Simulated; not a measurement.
What moves the field gradients of SnSO4?

Cell of run 1: a Materials Project structure (computed, not necessarily an observed phase), atoms as given.

Space group Pnma (No. 62); a = 8.8757, b = 5.3579, c = 7.1782 Å.

| site | Wyckoff | site symmetry | x | y | z |
| --- | --- | --- | --- | --- | --- |
| Sn | 4c | .m. | 0.2859 | 0.7500 | 0.7202 |
| S | 4c | .m. | 0.9197 | 0.7500 | 0.3242 |
| O9 | 4c | .m. | 0.0709 | 0.7500 | 0.4004 |
| O13 | 4c | .m. | 0.7997 | 0.7500 | 0.4696 |
| O17 | 8d | 1 | 0.8957 | 0.9756 | 0.2065 |

One atom of each set is listed.

All runs are DFT with the program (plane waves and PAW, scalar-relativistic unless spin–orbit coupling is named, Γ-centred meshes, Fermi–Dirac smearing where given) in this cell.

Run 1: PBE, atoms as given; 420 eV, 3×4×3 k-points, smearing 0.02 eV.
Run 2: r2SCAN, atoms as given; 500 eV, 3×4×3 k-points, smearing 0.02 eV.
Run 3: PBE, gradients read without the response of the cores, atoms as given; 420 eV, 3×4×3 k-points, smearing 0.02 eV.

| run | Sn V_zz (η) | O13 V_zz (η) | O17 V_zz (η) |
| --- | --- | --- | --- |
| 1 | -15.47 (0.08) | 13.68 (0.19) | 13.02 (0.29) |
| 2 | -16.66 (0.08) | 14.11 (0.19) | 13.50 (0.28) |
| 3 | ? | ? | ? |

V_zz in 10²¹ V/m²; 3 of the 5 sets of like atoms are followed.

Question: Estimate the row of run 3.

Answer: Sn: -14.54 (0.08); O13: 14.09 (0.19); O17: 13.41 (0.29). It lies nearest to run 1, from whose tensors on these sites it differs by 0.93 at most (largest principal value of the difference, on Sn). Taken one at a time, the functional (r2SCAN with its higher cutoff) moves the tensors on these sites by up to 1.20 (largest principal value of the change, on Sn), the response of the cores by 0.93 (Sn).

Without spin–orbit coupling (the program notes it for Sn) the gradients can shift by some per cent, and by up to a factor of two, as the program warns. With these PAW files V_zz is typically within 2 to 3 % of all-electron values, but misses above 10 % occur on Sn. In runs 1, 2, 3 the atoms aren't at the calculated equilibrium (largest force 0.99, 0.29, 0.99 eV/Å). The cell isn't the equilibrium one in runs 1, 3 (calculated pressure 6, 6 GPa), and the entry's cell may itself be off.

Run times: 3 timed runs behind this (inputs of 24 atoms) took 59 s to 2.1 min of wall time each, on one thread of Arm Neoverse V1. Launch command: `dft run input.yaml --threads 1 --pin off --max-ram 2560MiB --backend cpu --events-out ev --progress --plain --runs-dir out`. The hosts were shared with other jobs. The program was a development build.
